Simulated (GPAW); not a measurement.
Crystal: TePb.

```
CELL_PARAMETERS angstrom
0.00000 3.23100 3.23100
3.23100 0.00000 3.23100
3.23100 3.23100 0.00000
ATOMIC_POSITIONS crystal
Pb 0.00000 0.00000 0.00000
Te 0.50000 0.50000 0.50000
```

| Property | Result |
| --- | --- |
| Program | GPAW 26.7.0 |
| Task | relaxation of cell and atoms |
| Functional | PBEsol |
| Dispersion | D4 |
| Potentials or basis | PAW data sets generated in the run's folder for this functional |
| Cutoff | 600 eV |
| Basis | pw |
| k mesh | 7 × 7 × 7 |
| Occupations | fermi-dirac, width 0.05 eV |
| Spin | no spin polarisation |

At the start: pressure -1.8 GPa; volume 33.73 Å³/atom.

Question: How do energy, volume and symmetry change on relaxing?

Answer: Over 4 steps the energy falls by 7.9 meV/atom and the volume is 32.37 Å³/atom (-4.0 %); space group Fm-3m (No. 225, to 0.05 Å).

Step by step:
```
step  energy change (eV)  largest force (eV/Å)  pressure (GPa)  volume (Å³)
   1              0.0000                0.0000           -1.79        67.46
   2             -0.0055                0.0000           -1.47        66.92
   3             -0.0157                0.0000            0.11        64.59
   4             -0.0157                0.0000            0.00        64.74
```

Final structure:
```yaml
crystal:
  lattice:
    - [0.00000, 3.18702, 3.18702]
    - [3.18702, 0.00000, 3.18702]
    - [3.18702, 3.18702, 0.00000]
  atoms:
    - { symbol: Pb, position: [0.00000, 0.00000, 0.00000] }
    - { symbol: Te, position: [0.50000, 0.50000, 0.50000] }
```

Caveat: the real-space grid changes only in steps as the cell moves.

Time and hardware: the PBEsol+D4 cell relaxation behind this (2 atoms in its input) took 2.2 min (wall time) on one thread of Arm Neoverse V1. The host was shared with other jobs, which can slow a run.
